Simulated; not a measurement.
# MnAlGe (P4/nmm): reference runs

Aim: a first look at MnAlGe with PBE, on the cell as given and on a disturbed one.

Everything below comes from runs of the program. Logs are shortened: lines on timing, memory, paths and dates and some standing lists are left out, and cuts for length are marked.

### 1 The crystal as given

Symmetry: P4/nmm, No. 129, tetragonal system. Conventional cell: a = 3.914 Å, b = 3.914 Å, c = 5.933 Å, α = 90.00°, β = 90.00°, γ = 90.00°. Around Ge (site symmetry 4mm) lie 4 Mn at 2.57 Å and 5 Al at 2.65 to 2.77 Å. Mn (site symmetry -4m2) is surrounded by 4 Al at 2.54 Å and 4 Ge at 2.57 Å and 4 Mn at 2.77 Å. Around Al (site symmetry 4mm) lie 4 Mn at 2.54 Å and 5 Ge at 2.65 to 2.77 Å.

### 2 Single point, PBE, collinear spin, ferromagnetic start

The input, input.yaml:

```yaml
crystal:
  lattice:
    - [3.914, 0.0, 0.0]
    - [0.0, 3.914, 0.0]
    - [0.0, 0.0, 5.933]
  atoms:
    - { symbol: Ge, position: [0.0, 0.5, 0.72] }
    - { symbol: Ge, position: [0.5, 0.0, 0.28] }
    - { symbol: Mn, position: [0.5, 0.5, 0.0], spin: 4.0 }
    - { symbol: Mn, position: [0.0, 0.0, 0.0], spin: 4.0 }
    - { symbol: Al, position: [0.0, 0.5, 0.273] }
    - { symbol: Al, position: [0.5, 0.0, 0.727] }
hamiltonian:
  xc: pbe
  pseudopotentials: { kind: paw }
magnetization:
  spin_polarized: true
kpoints:
  mp_grid: { grid: [7, 7, 5] }
scf:
  occupations: { method: fermi_dirac, width: 0.05 }
output:
  forces: true
  stress: true
  eigenvalues: true
```

Potentials or basis: built-in PAW.

Run with:

```console
$ dft run input.yaml --threads 2 --pin off --max-ram 5120MiB --backend cpu --events-out ev --progress --plain --runs-dir out
```

The program printed:

```text
Warning: RAYON_NUM_THREADS=2 ignored (pool sized by the plan → 2); use --threads N
Engine: dft, aarch64-unknown-linux-gnu
Pseudopotentials: kind: paw
Pseudopotential: Ge, paw, valence charge 14, recommended cutoff 420 eV (normal), Ge.paw
Pseudopotential: Mn, paw, valence charge 15, recommended cutoff 420 eV (normal), Mn.paw
Pseudopotential: Al, paw, valence charge 3, recommended cutoff 420 eV (normal), Al.paw
Functional definition: PBE
  parameter kappa = 0.804
  parameter beta = 0.06672455060314922
  exchange = pbe_x(kappa = kappa, mu = beta*pi^2/3)
  correlation = pbe_c(beta = beta)
Crystal: 6 atoms, lattice volume = 90.890 Å³
Basis set: ecut = 420 eV, 1787 PW (Γ), exchange–correlation on 54×54×80 points (8 copies of the dense FFT grid, shifted against one another)
Bands: 44, of which v1, the nominal top of the filled ones, is band 32 counted from 1 (31 counted from 0)
Symmetry: 16 space group operations
Space group: P4/nmm (ITA 129), of the structure as read, at distance tolerance 4.5e-5 Å
Magnetic group: BNS 129.411 (UNI 1071), of the structure as read, at distance tolerance 4.5e-5 Å
k-points: 30 of 245
Non-local potential: Ge, projectors of the file, l = 0: 2, l = 1: 2, l = 2: 3, l = 3: 1
Non-local potential: Mn, projectors of the file, l = 0: 3, l = 1: 2, l = 2: 3, l = 3: 1
Non-local potential: Al, projectors of the file, l = 0: 2, l = 1: 2, l = 2: 1
PAW form: soft (Blöchl's): semilocal exchange-correlation on the pseudo side does not see the compensation charge
PAW one-centre angular grid: Ge, 590 points (default); XC on 64 Gauss nodes
PAW one-centre angular grid: Mn, 590 points (default); XC on 64 Gauss nodes
PAW one-centre angular grid: Al, 110 points (default); XC on 64 Gauss nodes
Initial density: superposition of atomic densities (chi_scale 0.1, normalization cell)
Starting moments: Σ|m| = 8 μB on 2 of 6 sites
Initial wavefunctions: pseudopotential atomic-orbital guess
Functional: x = pbe(κ = 0.804, μ = 0.2195149727645171), c = pbe(β = 0.06672455060314922)
SCF iter   1: F=—  HF=-17464.243624 eV  |F-HF|=—  |Δ(HF+E_count)|=         —  Δρ=1.21e-1 (↑1.21e-1 ↓8.79e-2)  dr2=3.22e0  dr2_m=8.73e0  M=3.461 μB ∫|m|=4.207 μB  β_m=0.30  ethr=3.10e-3  ⟨swp⟩=6.8  Hψ=10206  notcnv=0  defer=3
Mixer restart at iter 1: flushing history
preconditioner: auto → Kerker (q_TF=auto, 2.573 Å⁻¹)  [metal: Δε(μ)=0.032 eV  Ē_g=15.794 eV  σ=0.050 eV  W_gap=0.16  n_scr=28 (ndim 8)  ℏωp=27.0 eV  f_vac=0.000  D(μ)=3.29/eV (n_scr^D=28)]
spin=Collinear: Kerker preconditioning applied to the charge; magnetization (m = ρ↑ − ρ↓) channel mixes plain (no charge-response kernel on spin).
SCF iter   2: F=—  HF=-17462.943896 eV  |F-HF|=—  |Δ(HF+E_count)|=    1.30e0  Δρ=7.40e-2 (↑6.74e-2 ↓7.40e-2)  dr2=2.83e0  dr2_m=3.98e0  M=3.491 μB ∫|m|=4.256 μB  β_m=0.57  ethr=3.10e-3  ⟨swp⟩=2.0  Hψ=3760  notcnv=0  defer=193
SCF iter   3: F=—  HF=-17464.283313 eV  |F-HF|=—  |Δ(HF+E_count)|=    1.34e0  Δρ=3.25e-2 (↑3.25e-2 ↓2.13e-2)  dr2=1.43e0  dr2_m=5.00e-1  M=3.302 μB ∫|m|=3.876 μB  β_m=0.64  ethr=3.10e-3  ⟨swp⟩=3.0  Hψ=4704  notcnv=0  defer=193
SCF iter   4: F=—  HF=-17463.830571 eV  |F-HF|=—  |Δ(HF+E_count)|=   4.53e-1  Δρ=9.21e-3 (↑9.21e-3 ↓5.84e-3)  dr2=8.15e-1  dr2_m=6.05e-3  M=3.301 μB ∫|m|=3.791 μB  β_m=0.71  ethr=2.24e-3  ⟨swp⟩=2.3  Hψ=3847  notcnv=0  defer=188
SCF iter   5: F=—  HF=-17463.661033 eV  |F-HF|=—  |Δ(HF+E_count)|=   1.70e-1  Δρ=1.28e-2 (↑3.81e-3 ↓1.28e-2)  dr2=2.22e-1  dr2_m=2.03e-2  M=3.421 μB ∫|m|=3.856 μB  β_m=0.86  ethr=1.27e-3  ⟨swp⟩=2.7  Hψ=3795  notcnv=0  defer=188
SCF iter   6: F=—  HF=-17463.739744 eV  |F-HF|=—  |Δ(HF+E_count)|=   7.87e-2  Δρ=3.12e-3 (↑1.65e-3 ↓3.12e-3)  dr2=1.73e-2  dr2_m=7.78e-4  M=3.443 μB ∫|m|=3.936 μB  β_m=0.84  ethr=3.47e-4  ⟨swp⟩=3.6  Hψ=5196  notcnv=0  defer=177
SCF iter   7: F=—  HF=-17463.739127 eV  |F-HF|=—  |Δ(HF+E_count)|=         —  Δρ=2.67e-3 (↑1.71e-3 ↓2.67e-3)  dr2=2.13e-2  dr2_m=2.45e-4  M=3.462 μB ∫|m|=3.987 μB  β_m=0.84  ethr=2.71e-5  ⟨swp⟩=2.1  Hψ=5035  notcnv=0  defer=177
Mixer restart at iter 7: flushing history
SCF iter   8: F=—  HF=-17463.741266 eV  |F-HF|=—  |Δ(HF+E_count)|=   2.14e-3  Δρ=2.76e-3 (↑2.76e-3 ↓9.47e-4)  dr2=7.61e-3  dr2_m=8.36e-4  M=3.450 μB ∫|m|=3.962 μB  β_m=0.68  ethr=2.71e-5  ⟨swp⟩=2.1  Hψ=5051  notcnv=0  defer=177
SCF iter   9: F=—  HF=-17463.738409 eV  |F-HF|=—  |Δ(HF+E_count)|=   2.86e-3  Δρ=5.94e-4 (↑2.89e-4 ↓5.94e-4)  dr2=2.51e-3  dr2_m=3.45e-5  M=3.456 μB ∫|m|=3.971 μB  β_m=0.77  ethr=1.19e-5  ⟨swp⟩=2.0  Hψ=5306  notcnv=0  defer=169
SCF iter  10: F=—  HF=-17463.738126 eV  |F-HF|=—  |Δ(HF+E_count)|=   2.83e-4  Δρ=3.60e-4 (↑3.60e-4 ↓3.02e-4)  dr2=4.39e-4  dr2_m=1.21e-6  M=3.457 μB ∫|m|=3.971 μB  β_m=0.69  ethr=3.91e-6  ⟨swp⟩=2.5  Hψ=3740  notcnv=0  defer=169
SCF iter  11: F=—  HF=-17463.738062 eV  |F-HF|=—  |Δ(HF+E_count)|=   6.45e-5  Δρ=2.23e-4 (↑1.45e-4 ↓2.23e-4)  dr2=1.38e-4  dr2_m=2.09e-6  M=3.459 μB ∫|m|=3.973 μB  β_m=0.80  ethr=6.85e-7  ⟨swp⟩=2.1  Hψ=3975  notcnv=0  defer=169
SCF iter  12: F=—  HF=-17463.738079 eV  |F-HF|=—  |Δ(HF+E_count)|=   1.72e-5  Δρ=9.93e-5 (↑9.93e-5 ↓6.08e-5)  dr2=3.04e-5  dr2_m=5.24e-7  M=3.460 μB ∫|m|=3.976 μB  β_m=0.90  ethr=2.16e-7  ⟨swp⟩=2.7  Hψ=4818  notcnv=0  defer=169
SCF iter  13: F=—  HF=-17463.738041 eV  |F-HF|=—  |Δ(HF+E_count)|=   3.72e-5  Δρ=2.90e-5 (↑2.90e-5 ↓1.50e-5)  dr2=2.25e-6  dr2_m=6.82e-8  M=3.460 μB ∫|m|=3.976 μB  β_m=0.95  ethr=4.76e-8  ⟨swp⟩=1.9  Hψ=2824  notcnv=0  defer=169
SCF iter  14: F=—  HF=-17463.738041 eV  |F-HF|=—  |Δ(HF+E_count)|=   1.56e-7  Δρ=2.82e-6 (↑2.52e-6 ↓2.82e-6)  dr2=5.06e-8  dr2_m=2.46e-10  M=3.460 μB ∫|m|=3.976 μB  β_m=0.97  ethr=3.51e-9  ⟨swp⟩=2.1  Hψ=3126  notcnv=0  defer=169
SCF iter  15: F=-17463.738041 eV  HF=-17463.738041 eV  |F-HF|=1.47e-8  |Δ(HF+E_count)|=   8.51e-9  Δρ=2.09e-6 (↑1.81e-6 ↓2.09e-6)  dr2=1.67e-8  dr2_m=2.50e-11  M=3.460 μB ∫|m|=3.976 μB  ethr=7.90e-11  ⟨swp⟩=8.3  Hψ=10242  notcnv=0
SCF 1 converged in 15 iterations: F = -17463.738041 eV  dr2 = 1.67e-8
SCF converged after 15 iterations
Magnetization: 3.4604 μB (33.7302 up, 30.2698 down)
Absolute magnetization: 3.9793 μB (∫|ρ↑−ρ↓|, with the PAW one-centre terms)
Spin contamination: 0.1201 ħ² per cell (⟨S²⟩ above its minimum at these occupations)
Per-site moments (μB) at R_I (Å): [(-0.050399679908962186, 1.0588937941495833), (-0.0503996799089625, 1.0588937941495833), (1.7638530966739705, 1.0478885392523871), (1.763853096673971, 1.0478885392523871), (-0.02407499201907666, 1.0478885392523871), (-0.024074992019076206, 1.0478885392523871)]
Free energy (F): -17463.738041 eV
Harris-Foulkes:  -17463.738041 eV  (|F-HF|=1.47e-8)
Internal energy: -17463.713909 eV  (E = F + TS)
E sigma→0 (E₀):  -17463.725975 eV
Entropy (-TS):   -0.024132 eV (-4.022 meV/atom)
Fermi energy:    12.327104 eV
--- Per-component energies (eV) ---
  E_band       = -701.490081
  E_kinetic    = 888.090642
  E_local      = -10161.195543  (includes V_loc(G=0)·N_el)
  E_nonlocal   = 1340.749169
  E_hartree    = 4474.421788
  E_xc         = -461.575242
  E_vxc        = -483.190123  (∫ρ·V_xc dr)
  E_paw        = -7576.760837  (= ΣΔE_a)
  E_vpaw       = -1234.777115  (= ΣTr[D̂ρ^β])
  E_aug_tail   = 0.000434  (compensation charges beyond the density's cutoff)
  E_ewald      = -5967.444322
  E_smearing   = -0.024132  (= −TS)
  E_closure    = 0.000000  (closes the sum)
  Σ components = -17463.738041   (vs F -17463.738041, Δ=0.00e0)
--- Forces (eV/Å), atoms counted from 1 ---
  atom   1  Ge     0.00000000     0.00000000    -0.22416052
  atom   2  Ge     0.00000000     0.00000000     0.22416052
  atom   3  Mn     0.00000000     0.00000000    -0.00000000
  atom   4  Mn     0.00000000     0.00000000     0.00000000
  atom   5  Al     0.00000000     0.00000000     0.89153946
  atom   6  Al     0.00000000     0.00000000    -0.89153946
  max |Σ_I F_I| component: 1.11e-16 eV/Å
--- Stress (GPa, compression-positive) ---
       -0.346299       0.000000       0.000000
        0.000000      -0.346299       0.000000
        0.000000       0.000000      -2.583633
  P = ⅓ Tr σ = -1.0921 GPa (-10.921 kbar)
--- Band table (eV; the first three rows and the last of 60) ---
  k-point 0 ↑: bands = ["-67.7353", "-67.7090", "-36.6032", "-36.6032", "-36.4816", "-36.4816", "-36.4182", "-36.3886", "-12.1906", "-12.1858", "-12.1853", "-12.1817", "-12.1434", "-12.1434", "-12.1374", "-12.1374", "-12.1312", "-12.1257", "0.3221", "3.0908", "5.9329", "6.9939", "8.5435", "8.5435", "9.4910", "9.7870", "9.7870", "10.5865", "10.6719", "10.8964", "10.9369", "10.9369", "11.4365", "12.7804", "13.0377", "15.0421", "15.0421", "15.6360", "16.2468", "16.2722", "16.4802", "16.4802", "17.4654", "19.1142"]
  k-point 1 ↑: bands = ["-67.7353", "-67.7090", "-36.6032", "-36.6032", "-36.4816", "-36.4816", "-36.4182", "-36.3886", "-12.1901", "-12.1858", "-12.1855", "-12.1820", "-12.1435", "-12.1435", "-12.1373", "-12.1373", "-12.1309", "-12.1258", "0.4818", "2.5741", "6.3755", "7.2512", "8.4242", "8.4242", "9.4917", "10.0622", "10.0622", "10.4545", "10.5697", "10.7194", "10.9394", "10.9394", "11.4365", "12.7804", "13.6418", "14.1462", "14.1462", "15.2013", "15.5865", "16.5513", "16.9167", "17.5980", "17.5980", "19.3250"]
  k-point 2 ↑: bands = ["-67.7353", "-67.7090", "-36.6032", "-36.6032", "-36.4816", "-36.4816", "-36.4183", "-36.3886", "-12.1887", "-12.1871", "-12.1850", "-12.1826", "-12.1435", "-12.1435", "-12.1373", "-12.1373", "-12.1305", "-12.1260", "0.9496", "1.6966", "6.7228", "8.0105", "8.2812", "8.2812", "9.4930", "10.0852", "10.3148", "10.5221", "10.5221", "10.8023", "10.9665", "10.9665", "11.4363", "12.7804", "13.2019", "13.2019", "14.2255", "14.6653", "14.7460", "16.7259", "16.7585", "19.1340", "19.1340", "19.8685"]
  k-point 29 ↓: bands = ["-65.7943", "-65.7929", "-34.7215", "-34.7149", "-34.5653", "-34.5587", "-34.5469", "-34.5453", "-12.2052", "-12.2051", "-12.1853", "-12.1852", "-12.1547", "-12.1544", "-12.1492", "-12.1489", "-12.1353", "-12.1351", "3.4203", "3.5519", "6.2891", "6.6689", "6.9757", "7.8561", "7.9136", "8.4670", "10.2954", "10.3821", "10.9766", "11.0799", "12.5046", "12.6563", "13.0612", "13.1137", "14.1011", "14.1646", "14.7915", "15.0750", "16.5529", "16.9251", "17.7894", "18.1839", "19.6709", "20.0809"]
```

It took 9.8 s on 2 threads of Arm Neoverse V2, shared host; peak memory 0.56 GiB.

Results:

| Quantity | Value |
| --- | --- |
| Free energy | -17463.7380 eV |
| Pressure | -1.1 GPa |
| Largest force | 0.892 eV/Å |
| Band gap on the k mesh | none (metal or under the smearing width) |
| Net moment | 3.46 μB per cell |
| Absolute moment | 3.98 μB per cell |
| Site moments | Ge -0.05; Mn +1.76; Al -0.02 μB |

Forces in eV/Å, atoms in the order of the input:
```
Ge   0.000  0.000 -0.224
Ge   0.000  0.000  0.224
Mn   0.000  0.000  0.000
Mn   0.000  0.000  0.000
Al   0.000  0.000  0.892
Al   0.000  0.000 -0.892
```

### 3 Single point, PBE, collinear spin, ferromagnetic start (atoms moved at random, drawn with an rms of 0.05 Å)

The input, input.yaml:

```yaml
crystal:
  lattice:
    - [3.914, 0.0, 0.0]
    - [0.0, 3.914, 0.0]
    - [0.0, 0.0, 5.933]
  atoms:
    - { symbol: Ge, position: [0.004486, 0.504072, 0.730094] }
    - { symbol: Ge, position: [0.501685, 0.001934, 0.278263] }
    - { symbol: Mn, position: [0.49501, 0.506809, 0.001076], spin: 4.0 }
    - { symbol: Mn, position: [-0.003469, -0.016204, 0.004818], spin: 4.0 }
    - { symbol: Al, position: [-0.007129, 0.491657, 0.277729] }
    - { symbol: Al, position: [0.512254, -0.000651, 0.723115] }
hamiltonian:
  xc: pbe
  pseudopotentials: { kind: paw }
magnetization:
  spin_polarized: true
kpoints:
  mp_grid: { grid: [7, 7, 5] }
scf:
  occupations: { method: fermi_dirac, width: 0.05 }
output:
  forces: true
  stress: true
  eigenvalues: true
```

Potentials or basis: built-in PAW.

Run with:

```console
$ dft run input.yaml --threads 2 --pin off --max-ram 5120MiB --backend cpu --events-out ev --progress --plain --runs-dir out
```

Wall time 68 s (2 threads of Arm Neoverse V2, shared host); peak memory 0.92 GiB.

The run converged. Its results:

| Property | Result |
| --- | --- |
| Free energy | -17463.7148 eV |
| Pressure | -0.9 GPa |
| Largest force | 0.941 eV/Å |
| Band gap on the k mesh | none (metal or under the smearing width) |
| Net moment | 3.43 μB per cell |
| Absolute moment | 3.91 μB per cell |
| Site moments | Ge -0.04, -0.05; Mn +1.73, +1.72; Al -0.02 μB |

Forces on the atoms (eV/Å):
```
Ge  -0.042 -0.367 -0.624
Ge  -0.184 -0.049  0.377
Mn   0.098 -0.341  0.131
Mn   0.238  0.571 -0.119
Al   0.145  0.005  0.930
Al  -0.254  0.180 -0.695
```

Stress tensor (GPa, compression positive):
```
-0.18  0.01  0.50
 0.01  0.06  0.32
 0.50  0.32 -2.47
```

Levels at points of the mesh, in eV from the Fermi level:
Spin up:
| k point | band 32 | band 33 | band 34 | band 35 | band 36 | band 37 |
| --- | --- | --- | --- | --- | --- | --- |
| (0.00, 0.00, 0.00) | -1.31 | -0.84 | 0.48 | 0.75 | 2.75 | 2.77 |
Spin down:
```tsv
k point	band 27	band 28	band 29	band 30	band 31	band 32	band 33	band 34
(0.00, 0.00, 0.00)	-2.04	-1.10	-0.73	-0.73	0.31	0.45	0.81	1.53
```
